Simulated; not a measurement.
# Run on CoH (R-3m) — stretched by 7 % along (1, 1, 1) at fixed volume; anisotropy by the force theorem

All numbers below come from DFT, PBE, PAW with the program's default frozen-core files, scalar-relativistic.

Command: `dft run input.yaml --threads 2 --pin off --max-ram 4096MiB --backend cpu --events-out ev --progress --plain --runs-dir out`

```yaml
crystal:
  lattice:
    - [0.1268737981, 1.9085321312, 1.9085321312]
    - [1.9085321312, 0.1268737981, 1.9085321312]
    - [1.9085321312, 1.9085321312, 0.1268737981]
  atoms:
    - { symbol: Co, position: [0.0, 0.0, 0.0], spin: 1.1 }
    - { symbol: H, position: [0.5, 0.5, 0.5] }
magnetization:
  spin_polarized: true
kpoints:
  mp_grid: { grid: [14, 14, 14] }
scf:
  occupations: { method: fermi_dirac, width: 0.025 }
  lower_state_search: "off"
hamiltonian:
  xc: pbe
  pseudopotentials: { kind: paw }
output:
  eigenvalues: false
  eigenstates:
    nscf_kmesh: { grid: [21, 21, 21] }
    top_band: c17
    magnetocrystalline_anisotropy:
      directions:
        - [0.57735027, 0.57735027, 0.57735027]
        - [0.70710678, 0.0, -0.70710678]
        - [0.40824829, 0.40824829, -0.81649658]
  write_density: true
  write_potential: true
  elf: true
  volumetric_format: npy
```

Log:

```
settings of this run that can trade accuracy for cost: output.eigenvalues: false. Do not mix this run's numbers with those of runs without the same settings; the input reference describes each key
Engine: dft
Pseudopotentials: kind: paw
Pseudopotential: Co, paw, valence charge 17, recommended cutoff 420 eV (normal), Co.paw
Pseudopotential: H, paw, valence charge 1, recommended cutoff 420 eV (normal), H.paw
Functional definition: PBE
  parameter kappa = 0.804
  parameter beta = 0.06672455060314922
  exchange = pbe_x(kappa = kappa, mu = beta*pi^2/3)
  correlation = pbe_c(beta = beta)
Crystal: 2 atoms, lattice volume = 12.519 Å³
Basis set: ecut = 420 eV, 247 PW (Γ)
Bands: 14, of which v1, the nominal top of the filled ones, is band 9 counted from 1 (8 counted from 0)
Symmetry: 12 space group operations
Space group: R-3m (ITA 166), of the structure as read, at distance tolerance 2.3e-5 Å
Magnetic group: BNS 166.97 (UNI 1327), of the structure as read, at distance tolerance 2.3e-5 Å
k-points: 288 of 2744
Non-local potential: Co, projectors of the file, l = 0: 3, l = 1: 2, l = 2: 3, l = 3: 1
Non-local potential: H, projectors of the file, l = 0: 2, l = 1: 1
PAW form: soft (Blöchl's): semilocal exchange-correlation on the pseudo side does not see the compensation charge
PAW one-centre angular grid: Co, 590 points (default); XC on 64 Gauss nodes
PAW one-centre angular grid: H, 110 points (default); XC on 64 Gauss nodes
Initial density: superposition of atomic densities (chi_scale 0.1, normalization cell)
Starting moments: Σ|m| = 1.1 μB on 1 of 2 sites
Initial wavefunctions: pseudopotential atomic-orbital guess
Functional: x = pbe(κ = 0.804, μ = 0.2195149727645171), c = pbe(β = 0.06672455060314922)
iter 1 solved again at ethr=3.85e-4 eV; its pass at ethr=3.10e-3 eV (dr2=6.94e-2 eV) is discarded
SCF iter   1: F=—  HF=-5141.877061 eV  |F-HF|=—  |Δ(HF+E_count)|=         —  Δρ=3.55e-2 (↑2.37e-2 ↓3.55e-2)  dr2=6.94e-2  dr2_m=7.81e-2  M=1.060 μB ∫|m|=1.104 μB  β_m=1.00  ethr=3.85e-4  ⟨swp⟩=1.0  Hψ=51706  notcnv=0
preconditioner: auto → none  [metal: Δε(μ)=0.005 eV  Ē_g=13.685 eV  σ=0.025 eV  W_gap=0.05  n_scr=2 (ndim 8)  ℏωp=33.2 eV  f_vac=0.000  D(μ)=1.33/eV (n_scr^D=14)  sad-step TF]
[...]
SCF iter  12: F=—  HF=-5141.890542 eV  |F-HF|=—  |Δ(HF+E_count)|=   3.58e-4  Δρ=9.64e-5 (↑5.08e-5 ↓9.64e-5)  dr2=1.57e-7  dr2_m=5.08e-7  M=1.139 μB ∫|m|=1.268 μB  β_m=0.79  ethr=5.07e-8  ⟨swp⟩=3.2  Hψ=18078  notcnv=0  defer=178
SCF iter  13: F=—  HF=-5141.890542 eV  |F-HF|=—  |Δ(HF+E_count)|=   5.13e-7  Δρ=3.65e-5 (↑1.25e-5 ↓3.65e-5)  dr2=2.56e-8  dr2_m=5.39e-8  M=1.139 μB ∫|m|=1.268 μB  β_m=0.89  ethr=5.56e-10  ⟨swp⟩=4.2  Hψ=25948  notcnv=0
SCF iter  14: F=-5141.890542 eV  HF=-5141.890542 eV  |F-HF|=1.27e-9  |Δ(HF+E_count)|=   1.15e-7  Δρ=6.19e-6 (↑5.69e-6 ↓6.19e-6)  dr2=1.64e-9  dr2_m=2.86e-9  M=1.139 μB ∫|m|=1.268 μB  ethr=1.42e-10  ⟨swp⟩=2.5  Hψ=19267  notcnv=0
SCF 1 converged in 14 iterations: F = -5141.890542 eV  dr2 = 1.64e-9
  greatest PAW one-centre occupation: 1.002 electrons in one spin orbital (limit 2), on the Co atom at site 0 (counted from 0), in its partial waves of l = 1
NSCF: frozen V_eff on 891 k-points
Magnetocrystalline anisotropy: 0 of 891 k-points coupled
Magnetocrystalline anisotropy: 64 of 891 k-points coupled
Magnetocrystalline anisotropy: 128 of 891 k-points coupled
Magnetocrystalline anisotropy: 192 of 891 k-points coupled
Magnetocrystalline anisotropy: 256 of 891 k-points coupled
Magnetocrystalline anisotropy: 320 of 891 k-points coupled
Magnetocrystalline anisotropy: 384 of 891 k-points coupled
Magnetocrystalline anisotropy: 448 of 891 k-points coupled
Magnetocrystalline anisotropy: 512 of 891 k-points coupled
Magnetocrystalline anisotropy: 576 of 891 k-points coupled
Magnetocrystalline anisotropy: 640 of 891 k-points coupled
Magnetocrystalline anisotropy: 704 of 891 k-points coupled
Magnetocrystalline anisotropy: 768 of 891 k-points coupled
Magnetocrystalline anisotropy: 832 of 891 k-points coupled
Magnetocrystalline anisotropy: 891 of 891 k-points coupled
SCF converged after 14 iterations
Magnetization: 1.1387 μB (9.5694 up, 8.4306 down)
Absolute magnetization: 1.2682 μB (∫|ρ↑−ρ↓|, with the PAW one-centre terms)
Spin contamination: 0.0144 ħ² per cell (⟨S²⟩ above its minimum at these occupations)
Per-site moments (μB) at R_I (Å): [(1.1324441993951107, 0.7620009341951121), (-0.02119659625953902, 0.7620009341951121)]
Free energy (F): -5141.890542 eV
Harris-Foulkes:  -5141.890542 eV  (|F-HF|=1.27e-9)
Internal energy: -5141.887914 eV  (E = F + TS)
E sigma→0 (E₀):  -5141.889228 eV
Entropy (-TS):   -0.002629 eV (-1.314 meV/atom)
Fermi energy:    17.780015 eV
--- Per-component energies (eV) ---
  E_band       = -253.251142
  E_kinetic    = 468.287031
  E_local      = -2964.316082  (includes V_loc(G=0)·N_el)
  E_nonlocal   = 459.987481
  E_hartree    = 1246.653346
  E_xc         = -168.348985
  E_vxc        = -217.394066  (∫ρ·V_xc dr)
  E_paw        = -1517.994021  (= ΣΔE_a)
  E_vpaw       = -493.118619  (= ΣTr[D̂ρ^β])
  E_aug_tail   = -0.001304  (compensation charges beyond the density's cutoff)
  E_ewald      = -2666.155379
  E_smearing   = -0.002629  (= −TS)
  E_closure    = 0.000000  (closes the sum)
  Σ components = -5141.890542   (vs F -5141.890542, Δ=0.00e0)
--- Band table (eV; the first three rows and the last of 576) ---
  k-point 0 ↑: bands = ["-78.0166", "-41.1969", "-41.1891", "-41.1891", "5.2176", "14.6603", "15.2718", "15.2718", "16.3001", "16.3001", "32.3189", "35.0122", "39.5462", "40.1839"]
  k-point 1 ↑: bands = ["-78.0147", "-41.2021", "-41.1971", "-41.1915", "5.3961", "14.7117", "15.2069", "15.3392", "16.2515", "16.2654", "31.5360", "35.2596", "38.4765", "39.8150"]
  k-point 2 ↑: bands = ["-78.0093", "-41.2366", "-41.1995", "-41.1982", "5.9232", "14.8333", "15.0246", "15.5123", "16.1431", "16.1890", "29.7861", "35.1105", "36.9606", "39.5220"]
  k-point 287 ↓: bands = ["-76.5491", "-39.9514", "-39.7832", "-39.7832", "10.3049", "12.6548", "16.1755", "16.1755", "18.1526", "18.1526", "21.5281", "31.6466", "40.6876", "40.6876"]
settings of this run that can trade accuracy for cost: output.eigenvalues: false. Do not mix this run's numbers with those of runs without the same settings; the input reference describes each key
```

magnetocrystalline_anisotropy.tsv:

```
# direction_x	direction_y	direction_z	energy_mev	energy_tetrahedra_mev	beyond_first_order_mev	atom_0_mev	atom_1_mev	spread_mev	spread_tetrahedra_mev	orbital_0_along_direction_mub	orbital_1_along_direction_mub
# format = dft-magnetocrystalline-anisotropy/3
# nscf_kmesh_grid = 21 21 21
# nscf_kmesh_shift = 0 0 0
# n_bands = 26
# occupation_method = fermi_dirac
# smearing_width_ev = 0.025
# xc_rung = gga
# a1_ang = 0.12687 1.9085 1.9085
# a2_ang = 1.9085 0.12687 1.9085
# a3_ang = 1.9085 1.9085 0.12687
# atom = 0 Co 0 0 0
# atom = 1 H 0.5 0.5 0.5
# kernel_functional = own
# kernel_scale = 1.0177
# goldstone_residual = 0.01245
# bands_end_over_fermi_ev = 49.471
# easy_direction_run = 2
# easy_direction_tetrahedra = 1
0.57735	0.57735	0.57735	0	0	1.7453e-05	0	0	0	0	0.042408	1.1146e-05
0.70711	0	-0.70711	-0.0014333	-0.004807	1.088e-05	-0.0034122	-8.9789e-08	0.040878	0.093971	0.043684	-5.8114e-06
0.40825	0.40825	-0.8165	-0.0014398	-0.0041436	1.0859e-05	-0.0034299	-8.9384e-08	0.040721	0.093795	0.043684	-5.8112e-06
```

Site moments (μB): Co1 1.13, H2 -0.02. Cell moment 1.14 μB.

The spread over coarser sub-meshes exceeds the differences between directions, so this mesh may not resolve the easy direction.

The magnetic group in the log treats spin as a scalar label, without spin–orbit coupling.

The runs typed with the search for lower states off end where their start leads. The magnetic state is the one that this cell and start allow. It needn't be the compound's measured order, which may need a larger cell or be absent.

It took 69 s on 2 threads of Arm Neoverse N1 (shared host), peak memory 0.56 GiB.
